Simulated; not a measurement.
**Mn3Si: the effect of fixed moment**

Crystal: Mn3Si.

```
Mn Si
1.0
     0.00000    2.86100    2.86100
     2.86100    0.00000    2.86100
     2.86100    2.86100    0.00000
Mn Si
3 1
Direct
  0.75000 0.75000 0.75000
  0.25000 0.25000 0.25000
  0.50000 0.50000 0.50000
  0.00000 0.00000 0.00000
```

Alike in all runs:

```yaml
Program: an electronic-structure code
Task: single point
Functional: PBEsol
Potentials_or_basis: built-in PAW
Cutoff: "420 eV (not typed: the program's choice for these potentials)"
k_mesh: 7 × 7 × 7
Occupations: fermi-dirac, width 0.05 eV
```

| fixed moment | spin | starting moments | energy over the lowest run (meV/atom) | pressure (GPa) |
| --- | --- | --- | --- | --- |
| 0 | collinear spin, program default start | - | 87.4 | -25.0 |
| 3 | collinear spin, ferromagnetic start | [1.0, 1.0, 1.0, 0.0] μB | 0.0 | -19.5 |
| 6 | collinear spin, ferromagnetic start | [2.0, 2.0, 2.0, 0.0] μB | 167.6 | -7.5 |
| 9 | collinear spin, ferromagnetic start | [3.0, 3.0, 3.0, 0.0] μB | 433.8 | 12.4 |
| 12 | collinear spin, ferromagnetic start | [4.0, 4.0, 4.0, 0.0] μB | 1122.9 | 42.9 |
| 15 | collinear spin, ferromagnetic start | [5.0, 5.0, 5.0, 0.0] μB | 2780.9 | 88.5 |
| 18 | collinear spin, ferromagnetic start | [6.0, 6.0, 6.0, 0.0] μB | 5356.7 | 136.4 |
| 24 | collinear spin, ferromagnetic start | [8.0, 8.0, 8.0, 0.0] μB | ? | ? |

Q: What does the run with fixed moment 24 give?

A: Energy over the lowest run 13604.5 meV/atom; pressure 244.0 GPa.

Worked out: A parabola through the other rows of the energy over the lowest run, of slope 1120 meV/atom per unit of fixed moment there, extrapolates to 10811.4 meV/atom, against the run's 13604.5. A parabola through the other rows of the pressure, of slope 24.9 GPa per unit of fixed moment there, extrapolates to 266.9 GPa, against the run's 244.0.

Caveats: the total moment is fixed, so each spin has its own Fermi level; the PAW data sets come from PBE, with cores solved anew for the run's functional, which leaves a small shift of forces and pressure; the thresholds are loose for stress; the pressure on the cell as given is tens of GPa (some runs).

Run times: 8 timed runs behind this (PBEsol single point; inputs of 4 atoms) took 1.9 to 3.1 s of wall time each (median 2.7 s), on 2 threads of AMD EPYC 7R43 (Zen 3). Launch command: `dft run input.yaml --threads 2 --pin off --max-ram 5632MiB --backend cpu --events-out ev --progress --plain --runs-dir out`. The hosts were shared with other jobs. The program was a development build.
